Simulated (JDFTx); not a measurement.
# ZrO2 (Fm-3m) in JDFTx: a series of runs, part 2 of 2

JDFTx 1.7.0 (patched build). The steps go on from the part before.

### Step 4. Single point, TASK

Contents of ZrO2.in:

```
lattice \
    0.0000000000     2.5450727058     2.5450727058 \
    2.5450727058     0.0000000000     2.5450727058 \
    2.5450727058     2.5450727058     0.0000000000
latt-scale 1.889726124626 1.889726124626 1.889726124626
coords-type Lattice
ion Zr     0.0000000000     0.0000000000     0.0000000000 1
ion O      0.7500000000     0.7500000000     0.7500000000 1
ion O      0.2500000000     0.2500000000     0.2500000000 1

ion-species pseudo/Zr.upf
ion-species pseudo/O.upf
elec-cutoff 40 320
elec-ex-corr mgga-x-task lda-c-pw
kpoint-folding 7 7 7
elec-smearing Fermi 0.0018374661
elec-n-bands 18
electronic-SCF nIterations 100 energyDiffThreshold 1e-09
electronic-minimize nIterations 30 energyDiffThreshold 1e-7
converge-empty-states yes
forces-output-coords Cartesian

dump-name run.$VAR
dump End Ecomponents EigStats BandEigs Kpoints Forces Stress ElecDensity KEdensity
```

Potentials or basis: SG15-PBE-1.2.

Started as:

```console
jdftx -c 1 -i ZrO2.in -o ZrO2.out
```

Log:

```text
*************** JDFTx 1.7.0 (patched build) ***************

Input parsed successfully to the following command list (including defaults):
[... the input with its defaults ...]

---------- Setting up symmetries ----------

Found 48 point-group symmetries of the bravais lattice
Found 48 space-group symmetries with basis
Applied RMS atom displacement 0 bohrs to make symmetries exact.

---------- Initializing the Grid ----------
R =
[            0      4.80949      4.80949  ]
[      4.80949            0      4.80949  ]
[      4.80949      4.80949            0  ]
unit cell volume = 222.499
G =
[  -0.653207   0.653207   0.653207  ]
[   0.653207  -0.653207   0.653207  ]
[   0.653207   0.653207  -0.653207  ]
Minimum fftbox size, Smin = [  56  56  56  ]
Chosen fftbox size, S = [  56  56  56  ]

---------- Initializing tighter grid for wavefunction operations ----------
R =
[            0      4.80949      4.80949  ]
[      4.80949            0      4.80949  ]
[      4.80949      4.80949            0  ]
[... 93 lines left out ...]
Setting wave functions to eigenvectors of Hamiltonian
Converging empty states (this may take a while): |deigs|: 4.448e-07

# Stress tensor in Cartesian coordinates [Eh/a0^3]:
[ -0.000383606            0            0  ]
[            0 -0.000383606            0  ]
[            0            0 -0.000383606  ]

# Ionic positions in lattice coordinates:
ion Zr   0.000000000000000   0.000000000000000   0.000000000000000 1
ion O   0.750000000000000   0.750000000000000   0.750000000000000 1
ion O   0.250000000000000   0.250000000000000   0.250000000000000 1

# Forces in Cartesian coordinates:
force Zr  -0.000000000000000   0.000000000000000  -0.000000000000000 1
force O   0.000000000000000   0.000000000000000  -0.000000000000000 1
force O  -0.000000000000000   0.000000000000000  -0.000000000000000 1

# Energy components:
   Eewald =      -67.5616558128547240
       EH =       13.9848263107884190
     Eloc =      -54.4970554409920211
      Enl =        5.0404964698779828
      Exc =      -13.3545522988844514
       KE =       36.5615978601939702
-------------------------------------
     Etot =      -79.8263429118708245
       TS =        0.0000000000000008
-------------------------------------
        F =      -79.8263429118708245

IonicMinimize: Iter:   0  F: -79.826342911870825  |grad|_K:  3.201e-36
IonicMinimize: Converged (|grad|_K<1.000000e-04).

Dumping 'run.eigStats' ...
	eMin: -1.456788 at state 0 ( [ +0.000000 +0.000000 +0.000000 ] spin 0 )
	HOMO: +0.431073 at state 15 ( [ +0.000000 +0.428571 -0.428571 ] spin 0 )
	mu  : +0.484732
	LUMO: +0.602745 at state 0 ( [ +0.000000 +0.000000 +0.000000 ] spin 0 )
	eMax: +0.988231 at state 15 ( [ +0.000000 +0.428571 -0.428571 ] spin 0 )
	HOMO-LUMO gap: +0.171671
	Optical gap  : +0.189251 at state 0 ( [ +0.000000 +0.000000 +0.000000 ] spin 0 )
Done!
[note: mu as printed may lie anywhere between the filled and the empty levels]
```

What came out:

```yaml
Free_energy: -2172.1854 eV
Pressure: 11.3 GPa
Band_gap_on_the_k_mesh: 4.67 eV, indirect (least direct gap 5.15 eV)
```

Caveat: the cutoff is short for these files and lowers the pressure by up to 1 GPa; the potentials were made for another functional, which shifts forces and pressure; an odd mesh through Γ misses points on the zone boundary, where band edges often lie.

### Step 5. Single point, LDA

Contents of ZrO2.in:

```
lattice Face-Centered Cubic 9.6189807624
coords-type Lattice
ion Zr     0.0000000000     0.0000000000     0.0000000000 1
ion O      0.7500000000     0.7500000000     0.7500000000 1
ion O      0.2500000000     0.2500000000     0.2500000000 1

ion-species pseudo/Zr.upf
ion-species pseudo/O.upf
elec-cutoff 42 336
elec-ex-corr lda-PW
kpoint-folding 9 9 9
elec-smearing Fermi 0.0018374661
elec-n-bands 18
electronic-SCF nIterations 100 energyDiffThreshold 1e-09
electronic-minimize nIterations 30 energyDiffThreshold 1e-7
converge-empty-states yes
forces-output-coords Cartesian

dump-name run.$VAR
dump End Ecomponents EigStats BandEigs Kpoints Forces Stress ElecDensity
```

Potentials or basis: PseudoDojo-SR-LDA-0.4.1-standard.

Started as:

```console
jdftx -c 1 -i ZrO2.in -o ZrO2.out
```

Log:

```text
*************** JDFTx 1.7.0 (patched build) ***************

Input parsed successfully to the following command list (including defaults):
[... the input with its defaults ...]

---------- Setting up symmetries ----------

Found 48 point-group symmetries of the bravais lattice
Found 48 space-group symmetries with basis
Applied RMS atom displacement 0 bohrs to make symmetries exact.

---------- Initializing the Grid ----------
R =
[            0      4.80949      4.80949  ]
[      4.80949            0      4.80949  ]
[      4.80949      4.80949            0  ]
unit cell volume = 222.499
G =
[  -0.653207   0.653207   0.653207  ]
[   0.653207  -0.653207   0.653207  ]
[   0.653207   0.653207  -0.653207  ]
Minimum fftbox size, Smin = [  60  60  60  ]
Chosen fftbox size, S = [  60  60  60  ]

---------- Initializing tighter grid for wavefunction operations ----------
R =
[            0      4.80949      4.80949  ]
[      4.80949            0      4.80949  ]
[      4.80949      4.80949            0  ]
unit cell volume = 222.499
[... 96 lines left out ...]
[  0.000333164            0            0  ]
[            0  0.000333164            0  ]
[            0            0  0.000333164  ]

# Ionic positions in lattice coordinates:
ion Zr   0.000000000000000   0.000000000000000   0.000000000000000 1
ion O   0.750000000000000   0.750000000000000   0.750000000000000 1
ion O   0.250000000000000   0.250000000000000   0.250000000000000 1

# Forces in Cartesian coordinates:
force Zr  -0.000000000000000  -0.000000000000000   0.000000000000000 1
force O  -0.000000000000000  -0.000000000000000  -0.000000000000000 1
force O  -0.000000000000000   0.000000000000000  -0.000000000000000 1

# Energy components:
   Eewald =      -67.5616558131758751
       EH =       13.3577800331497016
     Eloc =      -47.8224193036204284
      Enl =       -0.1026083816061834
      Exc =      -18.2988760318732560
 Exc_core =        4.1073924320951933
       KE =       36.4989985106804653
-------------------------------------
     Etot =      -79.8213885543503778
       TS =        0.0000000000000021
-------------------------------------
        F =      -79.8213885543503778

IonicMinimize: Iter:   0  F: -79.821388554350378  |grad|_K:  9.633e-37
IonicMinimize: Converged (|grad|_K<1.000000e-04).

#--- Lowdin population analysis ---
# oxidation-state Zr +1.446
# oxidation-state O -0.677 -0.677

Dumping 'run.eigStats' ...
	eMin: -1.324000 at state 0 ( [ +0.000000 +0.000000 +0.000000 ] spin 0 )
	HOMO: +0.433788 at state 24 ( [ +0.000000 +0.444444 -0.444444 ] spin 0 )
	mu  : +0.484412
	LUMO: +0.555233 at state 0 ( [ +0.000000 +0.000000 +0.000000 ] spin 0 )
	eMax: +0.914649 at state 24 ( [ +0.000000 +0.444444 -0.444444 ] spin 0 )
	HOMO-LUMO gap: +0.121444
	Optical gap  : +0.139478 at state 0 ( [ +0.000000 +0.000000 +0.000000 ] spin 0 )
Done!
[note: mu as printed may lie anywhere between the filled and the empty levels]
```

What came out:

```yaml
Free_energy: -2172.0506 eV
Pressure: -9.8 GPa
Band_gap_on_the_k_mesh: 3.30 eV, indirect (least direct gap 3.80 eV)
Loewdin_charges: Zr +1.45; O -0.68 e
```

Caveat: an odd mesh through Γ misses points on the zone boundary, where band edges often lie.

### Step 6. Single point, PBE

Changes to ZrO2.in since step 5:

```diff
@@ -1,2 +1,6 @@
-lattice Face-Centered Cubic 9.6189807624
+lattice \
+    0.0000000000     2.5450727058     2.5450727058 \
+    2.5450727058     0.0000000000     2.5450727058 \
+    2.5450727058     2.5450727058     0.0000000000
+latt-scale 1.889726124626 1.889726124626 1.889726124626
 coords-type Lattice
@@ -9,3 +13,3 @@
 elec-cutoff 42 336
-elec-ex-corr lda-PW
+elec-ex-corr gga-PBE
 kpoint-folding 9 9 9
```

Potentials or basis: PseudoDojo-SR-PBE-0.5-standard.

Started as:

```console
jdftx -c 1 -i ZrO2.in -o ZrO2.out
```

The run converged. Its results:

```yaml
Free_energy: -2166.6450 eV
Pressure: 3.2 GPa
Band_gap_on_the_k_mesh: 3.42 eV, indirect (least direct gap 3.90 eV)
Loewdin_charges: Zr +1.49; O -0.70 e
```

Levels at points of the mesh, in eV from the valence-band top:
```csv
k point,band 8,band 9,band 10,band 11,band 12,band 13,band 14
"(0.00, 0.00, 0.00)",-5.17,-5.17,-0.48,-0.48,-0.48,3.42,3.42
```

Caveat: an odd mesh through Γ misses points on the zone boundary, where band edges often lie.

### Step 7. Overview

| level | potentials or basis | spin | k mesh | cutoff (eV) | SCF threshold on the energy | gap on the mesh (eV) | pressure (GPa) |
| --- | --- | --- | --- | --- | --- | --- | --- |
| PBE | PseudoDojo-FR-PBE-0.4-standard | SOC, no magnetisation | 7 × 7 × 7 | 1143 | 1e-08 Ha | 3.46 | 3.4 |
| SCAN | SG15-PBE-1.2 | off | 7 × 7 × 7 | 1088 | 1e-09 Ha | 4.04 | -1.4 |
| TASK | SG15-PBE-1.2 | off | 7 × 7 × 7 | 1088 | 1e-09 Ha | 4.67 | 11.3 |
| LDA | PseudoDojo-SR-LDA-0.4.1-standard | off | 9 × 9 × 9 | 1143 | 1e-09 Ha | 3.30 | -9.8 |
| PBE | PseudoDojo-SR-PBE-0.5-standard | off | 9 × 9 × 9 | 1143 | 1e-09 Ha | 3.42 | 3.2 |

Alike in all rows: task single point; cell as given; smearing fermi-dirac 0.05 eV.

Caveats: an odd mesh through Γ misses points on the zone boundary, where band edges often lie; the cutoff is short for these files and lowers the pressure by up to 1 GPa (some runs); the potentials were made for another functional, which shifts forces and pressure (some runs).

Absolute energies hang on the potentials; compare differences alone.
